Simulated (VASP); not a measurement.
Crystal: GaSe.

```
CELL_PARAMETERS angstrom
3.74200 0.00000 0.00000
-1.87100 3.24067 0.00000
0.00000 0.00000 15.91900
ATOMIC_POSITIONS crystal
Se 0.66667 0.33333 0.40000
Se 0.33333 0.66667 0.90000
Se 0.66667 0.33333 0.10000
Se 0.33333 0.66667 0.60000
Ga 0.66667 0.33333 0.82300
Ga 0.33333 0.66667 0.32300
Ga 0.66667 0.33333 0.67700
Ga 0.33333 0.66667 0.17700
```

Program: VASP 6.6.1. Alike in all runs: no spin polarisation; cell as given; k mesh 6 × 6 × 2; cutoff (eV) 520.

Problem. Order these runs on this cell by their band gap on the k mesh, lowest first.
A. level RPBE; potentials or basis VASP PAW PBE potentials, release 64 (Se, Ga_d); smearing fermi-dirac 0.05 eV; further INCAR settings ALGO = Fast; EDIFF = 1e-07; NBANDS = 48
B. level BLYP; potentials or basis VASP PAW PBE potentials, release 64 (Se, Ga_d); smearing fermi-dirac 0.05 eV; further INCAR settings ALGO = Fast; EDIFF = 1e-07; NBANDS = 48
C. level LDA; potentials or basis VASP PAW LDA potentials, release 64 (Se, Ga_d); smearing gaussian 0.02 eV; further INCAR settings ALGO = Normal; EDIFF = 1e-07

Solution. C (0.99 eV), B (1.17 eV), A (1.34 eV).

Caveats: forces of over 1 eV/Å show positions far from the minimum, so gaps and moduli don't describe the material at rest (some runs).

A k mesh can miss the band edges.

Runs at the PBE level aren't shown here.

Time and hardware: 3 timed runs behind this (inputs of 8 atoms) took 1.8 to 13 min of wall time each, on one MPI rank of AMD EPYC 9R45 (Zen 5) or Intel Xeon Platinum 8488C (Sapphire Rapids). For example: RPBE band structure, 11 min; BLYP band structure, 13 min. Launch command: `mpirun -np 1 vasp_std > vasp.out`. Each time covers all that its run computed. The hosts were shared, so the times are rough.
